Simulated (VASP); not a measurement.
AgBr in VASP 6.6.1, single-point calculation

INCAR

```
LCHARG = .FALSE.
EDIFF = 1E-7
ENCUT = 520
IBRION = -1
ISMEAR = -1
GGA = PE
NBANDS = 16
LWAVE = .FALSE.
BMIX = 0.0001
NELM = 81
NELECT = 17.9
AMIX = 0.2
SIGMA = 0.02
NSW = 0
LASPH = .TRUE.
LREAL = .FALSE.
PREC = Accurate
ISIF = 2
```

KPOINTS

```
KPOINTS created by Atomic Simulation Environment
0
Gamma
8 8 8
0 0 0
```

POSCAR

```
Ag Br
 1.0000000000000000
     0.0000000000000000    2.9020191395000001    2.8822322298000000
     2.9020191395000001    0.0000000000000000    2.8822322298000000
     2.9020191395000001    2.9020191395000001    0.0000000000000000
 Ag  Br
   1   1
Cartesian
  0.0000000000000000  0.0000000000000000  0.0000000000000000
  2.9020191395000001  2.9020191395000001  2.8822322297999996
```

The recommended PBE PAW datasets give the neutral cell 18 valence electrons.

Command

```
mpirun -np 1 vasp_std
```

Task: How does this run end, and what does it give?

Result: It converged. Results: pressure -2.9 GPa.

OSZICAR

```
N       E                     dE             d eps       ncg     rms          rms(c)
DAV:   1     0.954868836252E+02    0.95487E+02   -0.76662E+03  1928   0.926E+02
DAV:   2    -0.204512751304E+01   -0.97532E+02   -0.90182E+02  2320   0.212E+02
DAV:   3    -0.543378362732E+01   -0.33887E+01   -0.33807E+01  2272   0.412E+01
DAV:   4    -0.545200113004E+01   -0.18218E-01   -0.18217E-01  2464   0.326E+00
DAV:   5    -0.545217918811E+01   -0.17806E-03   -0.17806E-03  2304   0.314E-01    0.552E+00
DAV:   6    -0.534720975435E+01    0.10497E+00   -0.11367E-01  2304   0.457E+00    0.452E+00
DAV:   7    -0.532115237063E+01    0.26057E-01   -0.88268E-02  2256   0.365E+00    0.303E+00
DAV:   8    -0.532145048947E+01   -0.29812E-03   -0.27504E-02  2016   0.145E+00    0.602E-01
DAV:   9    -0.532132125928E+01    0.12923E-03   -0.47188E-04  2512   0.174E-01    0.156E-01
DAV:  10    -0.532117190751E+01    0.14935E-03   -0.47076E-04  2360   0.134E-01    0.535E-02
DAV:  11    -0.532119588942E+01   -0.23982E-04   -0.62122E-05  2496   0.551E-02    0.288E-02
DAV:  12    -0.532118117694E+01    0.14712E-04   -0.39073E-05  2040   0.372E-02    0.447E-03
DAV:  13    -0.532118146681E+01   -0.28986E-06   -0.20391E-06  2248   0.901E-03    0.187E-03
DAV:  14    -0.532118131804E+01    0.14877E-06   -0.25010E-07  2152   0.314E-03    0.789E-04
DAV:  15    -0.532118127424E+01    0.43798E-07   -0.16584E-08  1192   0.990E-04
   1 F= -.53211813E+01 E0= -.53203335E+01  d E =-.169562E-02
```

Standard output (part)

```
POSCAR found type information on POSCAR AgBr
 POSCAR found :  2 types and       2 ions
 LDA part: xc-table for (Slater+PW92), standard interpolation
 POSCAR, INCAR and KPOINTS ok, starting setup
 WAVECAR not read
 entering main loop
 the old and the new charge density differ
    0.552E+00
```

The cell is charged and sits in a uniform background.

On sound settings PBE gives a gap of 0.66 eV on its mesh and a pressure of 1.0 GPa for the intended cell.

Run time: the VASP run behind this (2 atoms in its input) took 40 s of wall time on one MPI rank of Intel Xeon Platinum 8488C. The host was shared with other jobs, which can slow a run.
